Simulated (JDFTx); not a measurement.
Crystal: MgTe.

```
Te Mg
1.0
     4.52000    0.00000    0.00000
    -2.26000    3.91443    0.00000
     0.00000    0.00000    7.33000
Te Mg
2 2
Direct
  0.66667 0.33333 0.88500
  0.33333 0.66667 0.38500
  0.66667 0.33333 0.50000
  0.33333 0.66667 0.00000
```

| Property | Result |
| --- | --- |
| Program | JDFTx 1.7.0 (patched build) |
| Task | relaxation of cell and atoms |
| Functional | LDA |
| Potentials or basis | PseudoDojo-SR-LDA-0.4.1-standard |
| Cutoff | 1143 eV |
| Density cutoff | 9143 eV |
| k mesh | 4 × 4 × 2 |
| Occupations | fermi-dirac, width 0.05 eV |
| Spin | no spin polarisation |

At the start: pressure -0.0 GPa; volume 32.42 Å³/atom.

Where does the relaxation end?

Over 5 steps the energy falls by 3.3 meV/atom and the volume is 32.37 Å³/atom (-0.2 %); space group P6_3mc (No. 186, to 0.05 Å).

Step by step:
| step | energy change (eV) | largest force (eV/Å) | pressure (GPa) | volume (Å³) |
| --- | --- | --- | --- | --- |
| 1 | 0.0000 | 0.2210 | -0.03 | 129.69 |
| 2 | -0.0062 | 0.1650 | -0.05 | 129.68 |
| 3 | -0.0133 | 0.0076 | -0.02 | 129.53 |
| 4 | -0.0133 | 0.0019 | -0.01 | 129.51 |
| 5 | -0.0133 | 0.0010 | 0.00 | 129.49 |

Final structure:
```
CELL_PARAMETERS angstrom
4.52413 0.00000 0.00000
-2.26206 3.91801 0.00000
0.00000 0.00000 7.30519
ATOMIC_POSITIONS crystal
Te 0.66667 0.33333 0.88155
Te 0.33333 0.66667 0.38155
Mg 0.66667 0.33333 0.50345
Mg 0.33333 0.66667 0.00345
```

Caveat: the k mesh is coarse (spacing up to 0.43 Å⁻¹), so the values aren't converged.

Cost: the LDA cell relaxation behind this (4 atoms in its input) took 4.4 min of wall time on one thread of Intel Xeon Platinum 8488C (Sapphire Rapids). Command: `jdftx -c 1 -i MgTe.in -o MgTe.out`. The host was shared with other jobs.
